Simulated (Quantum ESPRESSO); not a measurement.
# ZrC (Fm-3m) in Quantum ESPRESSO: a series of runs

Aim: see how the results for ZrC move with the level of theory and the settings. Levels: PBEsol, LDA, PBE. Tasks: phonons, phonon dispersion.

Everything below comes from runs of Quantum ESPRESSO 7.5. Logs are shortened: lines on timing, memory, paths and dates and some standing lists are left out, and cuts for length are marked.

### Step 1. The structure

Symmetry: Fm-3m, No. 225, cubic system. The conventional cell has a = 4.730 Å, b = 4.730 Å, c = 4.730 Å, α = 90.00°, β = 90.00°, γ = 90.00°. Zr (site symmetry m-3m) is surrounded by 6 C at 2.37 Å. C (site symmetry m-3m) has 6 Zr at 2.37 Å as nearest neighbours.

### Step 2. Phonons, PBEsol

pw.in reads:

```
&CONTROL
  calculation = 'scf'
  prefix = 'pwscf'
  outdir = './tmp'
  pseudo_dir = './pseudo'
  tprnfor = .true.
  tstress = .true.
  disk_io = 'low'
/
&SYSTEM
  ibrav = 0
  nat = 2
  ntyp = 2
  ecutwfc = 88
  nbnd = 14
  input_dft = 'pbesol'
  occupations = 'smearing'
  smearing = 'gaussian'
  degauss = 0.00999582
/
&ELECTRONS
  conv_thr = 4d-10
  electron_maxstep = 120
  mixing_beta = 0.5
/
ATOMIC_SPECIES
Zr    91.2240 40_Zr_12_2.0_2.5_pbe_n_v1.0.upf
C     12.0110 06_C_4_1.2_1.2_pbe_n_v1.0.upf
CELL_PARAMETERS angstrom
   0.0000000000    2.3650000000    2.3650000000
   2.3650000000    0.0000000000    2.3650000000
   2.3650000000    2.3650000000    0.0000000000
ATOMIC_POSITIONS crystal
Zr     0.5000000000    0.5000000000    0.5000000000
C      0.0000000000    0.0000000000    0.0000000000
K_POINTS automatic
10 10 10 0 0 0
```

relax.in reads:

```
&CONTROL
  calculation = 'vc-relax'
  prefix = 'pwscf'
  outdir = './tmp'
  pseudo_dir = './pseudo'
  tprnfor = .true.
  tstress = .true.
  disk_io = 'low'
  nstep = 40
  forc_conv_thr = 0.0001
  etot_conv_thr = 1d-06
/
&SYSTEM
  ibrav = 0
  nat = 2
  ntyp = 2
  ecutwfc = 88
  nbnd = 14
  input_dft = 'pbesol'
  occupations = 'smearing'
  smearing = 'gaussian'
  degauss = 0.00999582
/
&ELECTRONS
  conv_thr = 4d-10
  electron_maxstep = 120
  mixing_beta = 0.5
/
&IONS
  ion_dynamics = 'bfgs'
/
&CELL
  cell_dynamics = 'bfgs'
  press = 0
  press_conv_thr = 0.2
/
ATOMIC_SPECIES
Zr    91.2240 40_Zr_12_2.0_2.5_pbe_n_v1.0.upf
C     12.0110 06_C_4_1.2_1.2_pbe_n_v1.0.upf
CELL_PARAMETERS angstrom
   0.0000000000    2.3650000000    2.3650000000
   2.3650000000    0.0000000000    2.3650000000
   2.3650000000    2.3650000000    0.0000000000
ATOMIC_POSITIONS crystal
Zr     0.5000000000    0.5000000000    0.5000000000
C      0.0000000000    0.0000000000    0.0000000000
K_POINTS automatic
10 10 10 0 0 0
```

scf2.in reads:

```
&CONTROL
  calculation = 'scf'
  prefix = 'pwscf'
  outdir = './tmp'
  pseudo_dir = './pseudo'
  tprnfor = .true.
  tstress = .true.
  disk_io = 'low'
/
&SYSTEM
  ibrav = 0
  nat = 2
  ntyp = 2
  ecutwfc = 88
  nbnd = 14
  input_dft = 'pbesol'
  occupations = 'smearing'
  smearing = 'gaussian'
  degauss = 0.00999582
/
&ELECTRONS
  conv_thr = 1d-13
  electron_maxstep = 120
  mixing_beta = 0.5
  startingpot = 'file'
  startingwfc = 'file'
/
ATOMIC_SPECIES
Zr    91.2240 40_Zr_12_2.0_2.5_pbe_n_v1.0.upf
C     12.0110 06_C_4_1.2_1.2_pbe_n_v1.0.upf
CELL_PARAMETERS angstrom
   0.0000000000    2.3373471664    2.3373471664
   2.3373471664    0.0000000000    2.3373471664
   2.3373471664    2.3373471664    0.0000000000
ATOMIC_POSITIONS crystal
Zr     0.5000000000    0.5000000000    0.5000000000
C      0.0000000000    0.0000000000    0.0000000000
K_POINTS automatic
10 10 10 0 0 0
```

ph.in reads:

```
phonons of ZrC
&INPUTPH
  prefix = 'pwscf'
  outdir = './tmp'
  tr2_ph = 1d-18
  fildyn = 'dyn'
  niter_ph = 90
  alpha_mix(1) = 0.4
/
0.0000000000 0.0000000000 0.0000000000
```

dynmat.in reads:

```
&INPUT
  fildyn = 'dyn'
  asr = 'crystal'
  filout = 'dynmat.disp'
  fileig = 'dynmat.eig'
/
```

relax_v0.99.in reads:

```
&CONTROL
  calculation = 'relax'
  prefix = 'pwscf'
  outdir = './tmp'
  pseudo_dir = './pseudo'
  tprnfor = .true.
  tstress = .true.
  disk_io = 'low'
  nstep = 30
  forc_conv_thr = 0.0001
  etot_conv_thr = 1d-06
/
&SYSTEM
  ibrav = 0
  nat = 2
  ntyp = 2
  ecutwfc = 88
  nbnd = 14
  input_dft = 'pbesol'
  occupations = 'smearing'
  smearing = 'gaussian'
  degauss = 0.00999582
/
&ELECTRONS
  conv_thr = 1d-13
  electron_maxstep = 120
  mixing_beta = 0.5
/
&IONS
  ion_dynamics = 'bfgs'
/
ATOMIC_SPECIES
Zr    91.2240 40_Zr_12_2.0_2.5_pbe_n_v1.0.upf
C     12.0110 06_C_4_1.2_1.2_pbe_n_v1.0.upf
CELL_PARAMETERS angstrom
   0.0000000000    2.3295298934    2.3295298934
   2.3295298934    0.0000000000    2.3295298934
   2.3295298934    2.3295298934    0.0000000000
ATOMIC_POSITIONS crystal
Zr     0.5000000000    0.5000000000    0.5000000000
C      0.0000000000    0.0000000000    0.0000000000
K_POINTS automatic
10 10 10 0 0 0
```

ph_v0.99.in reads:

```
phonons at 0.99 of the volume
&INPUTPH
  prefix = 'pwscf'
  outdir = './tmp'
  tr2_ph = 1d-18
  fildyn = 'dyn_v0.99'
  niter_ph = 90
  alpha_mix(1) = 0.4
/
0.0000000000 0.0000000000 0.0000000000
```

relax_v1.01.in reads:

```
&CONTROL
  calculation = 'relax'
  prefix = 'pwscf'
  outdir = './tmp'
  pseudo_dir = './pseudo'
  tprnfor = .true.
  tstress = .true.
  disk_io = 'low'
  nstep = 30
  forc_conv_thr = 0.0001
  etot_conv_thr = 1d-06
/
&SYSTEM
  ibrav = 0
  nat = 2
  ntyp = 2
  ecutwfc = 88
  nbnd = 14
  input_dft = 'pbesol'
  occupations = 'smearing'
  smearing = 'gaussian'
  degauss = 0.00999582
/
&ELECTRONS
  conv_thr = 1d-13
  electron_maxstep = 120
  mixing_beta = 0.5
/
&IONS
  ion_dynamics = 'bfgs'
/
ATOMIC_SPECIES
Zr    91.2240 40_Zr_12_2.0_2.5_pbe_n_v1.0.upf
C     12.0110 06_C_4_1.2_1.2_pbe_n_v1.0.upf
CELL_PARAMETERS angstrom
   0.0000000000    2.3451124964    2.3451124964
   2.3451124964    0.0000000000    2.3451124964
   2.3451124964    2.3451124964    0.0000000000
ATOMIC_POSITIONS crystal
Zr     0.5000000000    0.5000000000    0.5000000000
C      0.0000000000    0.0000000000    0.0000000000
K_POINTS automatic
10 10 10 0 0 0
```

ph_v1.01.in reads:

```
phonons at 1.01 of the volume
&INPUTPH
  prefix = 'pwscf'
  outdir = './tmp'
  tr2_ph = 1d-18
  fildyn = 'dyn_v1.01'
  niter_ph = 90
  alpha_mix(1) = 0.4
/
0.0000000000 0.0000000000 0.0000000000
```

Potentials or basis: SPMS 1.0 PBE.

The run is started by

```console
$ OMP_NUM_THREADS=1 pw.x -in pw.in > pw.out
$ OMP_NUM_THREADS=1 pw.x -in relax.in > relax.out
$ OMP_NUM_THREADS=1 pw.x -in scf2.in > scf2.out
$ OMP_NUM_THREADS=1 ph.x -in ph.in > ph.out
$ OMP_NUM_THREADS=1 dynmat.x -in dynmat.in > dynmat.out
$ OMP_NUM_THREADS=1 pw.x -in relax_v0.99.in > relax_v0.99.out
$ OMP_NUM_THREADS=1 ph.x -in ph_v0.99.in > ph_v0.99.out
$ OMP_NUM_THREADS=1 pw.x -in relax_v1.01.in > relax_v1.01.out
$ OMP_NUM_THREADS=1 ph.x -in ph_v1.01.in > ph_v1.01.out
```

pw.out:

```text
This program is part of the open-source Quantum ESPRESSO suite
     for quantum simulation of materials; please cite
         "P. Giannozzi et al., J. Phys.:Condens. Matter 21 395502 (2009);
         "P. Giannozzi et al., J. Phys.:Condens. Matter 29 465901 (2017);
         "P. Giannozzi et al., J. Chem. Phys. 152 154105 (2020);
     in publications or presentations arising from this work. More details at

     IMPORTANT: XC functional enforced from input :
     Exchange-correlation= PBESOL
                           (   1   4  10   8   0   0   0)
     Any further DFT definition will be discarded
     Please, verify this is what you really want

     Message from routine setup:
     using ibrav=0 with symmetry is DISCOURAGED, use correct ibrav instead

     G-vector sticks info
     --------------------
     sticks:   dense  smooth     PW     G-vecs:    dense   smooth      PW
     Sum         955     955    295                19891    19891    3287

     Using Slab Decomposition

     bravais-lattice index     =            0
     lattice parameter (alat)  =       6.3204  a.u.
     unit-cell volume          =     178.5336 (a.u.)^3
     number of atoms/cell      =            2
     number of atomic types    =            2
     number of electrons       =        16.00
     number of Kohn-Sham states=           14
     kinetic-energy cutoff     =      88.0000  Ry
     charge density cutoff     =     352.0000  Ry
     scf convergence threshold =      4.0E-10
     mixing beta               =       0.5000
     number of iterations used =            8  plain     mixing
     Exchange-correlation= PBESOL
                           (   1   4  10   8   0   0   0)

     celldm(1)=   6.320406  celldm(2)=   0.000000  celldm(3)=   0.000000
     celldm(4)=   0.000000  celldm(5)=   0.000000  celldm(6)=   0.000000

     crystal axes: (cart. coord. in units of alat)
               a(1) = (   0.000000   0.707107   0.707107 )
               a(2) = (   0.707107   0.000000   0.707107 )
               a(3) = (   0.707107   0.707107   0.000000 )

     reciprocal axes: (cart. coord. in units 2 pi/alat)
               b(1) = ( -0.707107  0.707107  0.707107 )
               b(2) = (  0.707107 -0.707107  0.707107 )
               b(3) = (  0.707107  0.707107 -0.707107 )

     PseudoPot. # 1 for Zr read from file:
     40_Zr_12_2.0_2.5_pbe_n_v1.0.upf
     Pseudo is Norm-conserving + core correction, Zval = 12.0
     Generated using ONCVPSP code by D. R. Hamann
     Using radial grid of 1612 points,  6 beta functions with:
                l(1) =   0
                l(2) =   0
                l(3) =   1
                l(4) =   1
                l(5) =   2
                l(6) =   2

     PseudoPot. # 2 for C  read from file:
     06_C_4_1.2_1.2_pbe_n_v1.0.upf
     Pseudo is Norm-conserving + core correction, Zval =  4.0
     Generated using ONCVPSP code by D. R. Hamann
     Using radial grid of 1246 points,  4 beta functions with:
                l(1) =   0
                l(2) =   0
                l(3) =   1
                l(4) =   1

     atomic species   valence    mass     pseudopotential
     Zr               12.00    91.22400     Zr( 1.00)
     C                 4.00    12.01100     C ( 1.00)

     48 Sym. Ops., with inversion, found

   Cartesian axes

     site n.     atom                  positions (alat units)
         1        Zr     tau(   1) = (   0.7071068   0.7071068   0.7071068  )
         2        C      tau(   2) = (   0.0000000   0.0000000   0.0000000  )

     number of k points=    47  Gaussian smearing, width (Ry)=  0.0100
                       cart. coord. in units 2pi/alat
        k(    1) = (   0.0000000   0.0000000   0.0000000), wk =   0.0020000
        k(    2) = (   0.0707107   0.0707107  -0.0707107), wk =   0.0160000
        k(    3) = (   0.1414214   0.1414214  -0.1414214), wk =   0.0160000
        k(    4) = (   0.2121320   0.2121320  -0.2121320), wk =   0.0160000
        k(    5) = (   0.2828427   0.2828427  -0.2828427), wk =   0.0160000
        k(    6) = (  -0.3535534  -0.3535534   0.3535534), wk =   0.0080000
[... 39 lines left out ...]
        k(   46) = (  -0.0707107  -0.3535534   0.6363961), wk =   0.0480000
        k(   47) = (  -0.7071068   0.2828427   0.0000000), wk =   0.0240000

     Dense  grid:    19891 G-vectors     FFT dimensions: (  40,  40,  40)

     Initial potential from superposition of free atoms

     starting charge      15.9976, renormalised to      16.0000
     Starting wfcs are   14 randomized atomic wfcs

     Self-consistent Calculation

     iteration #  1     ecut=    88.00 Ry     beta= 0.50
     Davidson diagonalization with overlap
     ethr =  1.00E-02,  avg # of iterations =  3.2

     total energy              =    -113.70879710 Ry
     estimated scf accuracy    <       0.55499023 Ry

     iteration #  2     ecut=    88.00 Ry     beta= 0.50
     Davidson diagonalization with overlap
     ethr =  3.47E-03,  avg # of iterations =  2.1

     total energy              =    -113.87332703 Ry
     estimated scf accuracy    <       0.36446293 Ry

     iteration #  3     ecut=    88.00 Ry     beta= 0.50
     Davidson diagonalization with overlap
     ethr =  2.28E-03,  avg # of iterations =  1.2
[... 50 lines left out ...]
     total energy              =    -113.93193579 Ry
     estimated scf accuracy    <          3.0E-09 Ry

     iteration # 11     ecut=    88.00 Ry     beta= 0.50
     Davidson diagonalization with overlap
     ethr =  1.86E-11,  avg # of iterations =  2.0

     total energy              =    -113.93193579 Ry
     estimated scf accuracy    <          6.6E-10 Ry

     iteration # 12     ecut=    88.00 Ry     beta= 0.50
     Davidson diagonalization with overlap
     ethr =  4.11E-12,  avg # of iterations =  2.0

     End of self-consistent calculation

          k = 0.0000 0.0000 0.0000 (  2445 PWs)   bands (ev):

   -33.5513 -11.3310 -11.3310 -11.3310   3.1804  15.4316  15.4316  15.4316
    15.4857  15.4857  15.4857  17.1921  17.1921  21.4750

          k = 0.0707 0.0707-0.0707 (  2508 PWs)   bands (ev):

   -33.5422 -11.4146 -11.3384 -11.3384   3.4017  14.0884  14.3978  14.3978
    15.8630  15.8630  16.3277  18.3086  18.3086  21.9557

          k = 0.1414 0.1414-0.1414 (  2520 PWs)   bands (ev):

   -33.5185 -11.6272 -11.3576 -11.3576   4.0113  12.5001  13.2131  13.2131
    16.5026  16.5026  16.8830  20.1662  20.1662  22.9356

          k = 0.2121 0.2121-0.2121 (  2491 PWs)   bands (ev):

   -33.4890 -11.8786 -11.3812 -11.3812   4.8675  10.9834  12.3037  12.3037
    17.4313  17.4313  17.5691  22.0716  22.0716  23.2849
[... 118 lines left out ...]
   -33.4366 -11.9743 -11.5770 -11.5770   4.4810  11.7812  12.8721  14.3689
    14.3689  18.6229  19.9829  19.9829  22.1586  25.2313

          k =-0.0707-0.6364 0.6364 (  2484 PWs)   bands (ev):

   -33.4274 -12.0004 -11.6301 -11.5843   4.5133  12.1158  12.5023  14.0557
    14.6999  19.3615  19.8993  19.9528  22.2747  24.9411

          k = 0.0000-0.5657 0.5657 (  2484 PWs)   bands (ev):

   -33.4254 -11.9533 -11.7327 -11.5571   4.7816  11.8088  12.1971  13.2879
    15.3931  19.4781  19.8372  20.8582  21.9770  25.7484

          k =-0.7071 0.0000 0.0000 (  2498 PWs)   bands (ev):

   -33.4244 -12.0315 -11.6026 -11.6026   4.3680  12.3507  12.6779  14.5155
    14.5155  18.8073  19.9777  19.9777  22.2341  24.5606

          k = 0.2828 0.1414 0.0000 (  2514 PWs)   bands (ev):

   -33.4997 -11.6954 -11.4576 -11.3817   4.3747  11.5083  13.1040  13.1601
    15.5875  17.9070  18.1335  19.0744  21.4197  24.2495

          k = 0.3536 0.2121-0.0707 (  2491 PWs)   bands (ev):

   -33.4739 -11.8675 -11.5172 -11.4063   4.9833  10.7450  12.2753  12.6302
    16.2224  18.4176  19.0001  20.2721  22.6400  24.6467

          k =-0.2828-0.4243 0.5657 (  2480 PWs)   bands (ev):

   -33.4529 -12.0097 -11.5466 -11.4375   5.5281  10.1219  11.8668  12.1712
    17.0789  18.8361  19.3824  21.7256  22.9621  24.6456

          k =-0.2121-0.3536 0.4950 (  2486 PWs)   bands (ev):

   -33.4449 -12.0639 -11.5538 -11.4526   5.7571   9.8617  11.8397  11.9144
    17.9250  18.4384  19.5022  22.3486  23.5041  24.1004
[... 28 lines left out ...]
   -33.4353 -11.9595 -11.6178 -11.5704   4.6999  11.6374  12.4884  13.3577
    15.2157  19.3945  19.9021  19.9539  22.4106  25.4760

          k =-0.0707-0.4950 0.6364 (  2482 PWs)   bands (ev):

   -33.4273 -11.9416 -11.7113 -11.5763   4.8755  11.7193  12.1701  12.8181
    15.9399  19.1570  19.9218  20.7401  22.1449  25.9816

          k =-0.0000-0.4243 0.5657 (  2498 PWs)   bands (ev):

   -33.4284 -11.8515 -11.8362 -11.5386   5.1559  11.1390  12.0894  12.4465
    16.8842  18.4645  19.8030  21.4758  22.1708  26.9820

          k =-0.7071 0.1414 0.0000 (  2488 PWs)   bands (ev):

   -33.4243 -11.9918 -11.6448 -11.6100   4.5774  12.2661  12.3880  13.4019
    15.2765  19.6329  19.7693  19.9810  22.1486  25.2581

          k =-0.1414-0.4243 0.7071 (  2478 PWs)   bands (ev):

   -33.4322 -11.9141 -11.7233 -11.5524   5.1211  11.1882  12.1415  12.3560
    16.8182  18.5929  19.8791  20.7393  22.6448  26.1733

          k =-0.0707-0.3536 0.6364 (  2490 PWs)   bands (ev):

   -33.4272 -11.8761 -11.7826 -11.5792   5.1373  11.3119  12.0731  12.3063
    17.6512  17.6834  19.9215  21.5732  21.7191  26.9208

          k =-0.7071 0.2828 0.0000 (  2486 PWs)   bands (ev):

   -33.4242 -11.8866 -11.7541 -11.6221   4.9669  12.0474  12.1182  12.1195
    16.8294  18.4866  19.9863  20.9212  21.6990  27.2138

     the Fermi energy is    14.4706 ev

!    total energy              =    -113.93193579 Ry
     estimated scf accuracy    <          2.2E-11 Ry
     smearing contrib. (-TS)   =      -0.00022232 Ry
     internal energy E=F+TS    =    -113.93171346 Ry

     The total energy is F=E-TS. E is the sum of the following terms:
     one-electron contribution =      -9.21658672 Ry
     hartree contribution      =      13.29331601 Ry
     xc contribution           =     -24.23418112 Ry
     ewald contribution        =     -93.77426165 Ry

     convergence has been achieved in  12 iterations

     Forces acting on atoms (cartesian axes, Ry/au):

     atom    1 type  1   force =     0.00000000   -0.00000000    0.00000000
     atom    2 type  2   force =    -0.00000000   -0.00000000    0.00000000

     Total force =     0.000000     Total SCF correction =     0.000000

     Computing stress (Cartesian axis) and pressure

          total   stress  (Ry/bohr**3)                   (kbar)     P=      -77.16
  -0.00052449   0.00000000  -0.00000000          -77.16        0.00       -0.00
   0.00000000  -0.00052449  -0.00000000            0.00      -77.16       -0.00
  -0.00000000  -0.00000000  -0.00052449           -0.00       -0.00      -77.16

=------------------------------------------------------------------------------=
   JOB DONE.
=------------------------------------------------------------------------------=
```

It took 12 min on 1 thread of Intel Xeon Platinum 8488C (Sapphire Rapids), shared host; peak memory 0.08 GiB.

Results:

| Quantity | Value |
| --- | --- |
| Free energy | -1550.1456 eV |
| Relaxed volume | 12.77 Å³/atom |
| Relaxed cell | a = 3.306 Å, b = 3.306 Å, c = 3.306 Å, α = 60.00°, β = 60.00°, γ = 60.00° |
| Space group after relaxing (to 0.05 Å) | Fm-3m (No. 225) |
| Pressure after relaxing | 0.0 GPa |
| Band gap on the k mesh | none (metal or under the smearing width) |
| Highest phonon frequency at Γ | 451 cm⁻¹ |

Step by step:
| step | energy change (eV) | largest force (eV/Å) | pressure (GPa) | volume (Å³) |
| --- | --- | --- | --- | --- |
| 1 | 0.0000 | 0.0000 | -7.72 | 26.46 |
| 2 | -0.0224 | 0.0000 | 1.02 | 25.43 |
| 3 | -0.0228 | 0.0000 | -0.05 | 25.54 |
| 4 | -0.0228 | 0.0000 | 0.00 | 25.54 |

Final structure:
```cif
data_structure
_symmetry_space_group_name_H-M 'P 1'
_symmetry_Int_Tables_number 1
_cell_length_a 3.3055
_cell_length_b 3.3055
_cell_length_c 3.3055
_cell_angle_alpha 60.000
_cell_angle_beta 60.000
_cell_angle_gamma 60.000
_cell_volume 25.54
loop_
_atom_site_label
_atom_site_type_symbol
_atom_site_fract_x
_atom_site_fract_y
_atom_site_fract_z
_atom_site_occupancy
Zr1 Zr 0.50000 0.50000 0.50000 1
C1 C 0.00000 0.00000 0.00000 1
```

Levels at points of the mesh, in eV from the Fermi level:
```
             k point  band 4  band 5  band 6  band 7  band 8  band 9  band 10  band 11  band 12  band 13
  (0.00, 0.00, 0.00)  -25.65  -11.42    0.97    0.97    0.97    1.02     1.02     1.02     2.82     2.82
 (0.00, 0.00, -0.50)  -25.73   -8.21   -5.44   -3.04   -3.04    4.55     4.55     5.40     6.61    10.35
(0.00, -0.50, -0.50)  -25.95  -10.26   -2.07   -1.91    0.08    0.08     4.52     5.76     5.76     8.20
```

Phonon frequencies in cm⁻¹ (negative: imaginary):
```csv
q point,frequencies
"(0.000, 0.000, 0.000)",-6 -6 -6 451 451 451
```

Mode Grüneisen parameters of phonons at Γ, in order of frequency: n/a, n/a, n/a, 1.97, 1.97, 1.97

Optical modes at Γ, degenerate ones joined:
| cm⁻¹ | components | symmetry | active in |
| --- | --- | --- | --- |
| 451 | 3 | T1u | IR |

Frequencies at 99 % and 101 % of the volume (pressures 2.4 and -2.3 GPa), ions relaxed:
```tsv
mode	99 % (cm⁻¹)	101 % (cm⁻¹)	Grüneisen parameter
4	460.1	442.3	1.97
5	460.1	442.3	1.97
6	460.1	442.3	1.97
```

Caveat: the potentials were made for another functional, which shifts forces and pressure.

(Part 1 of 4 ends here.)
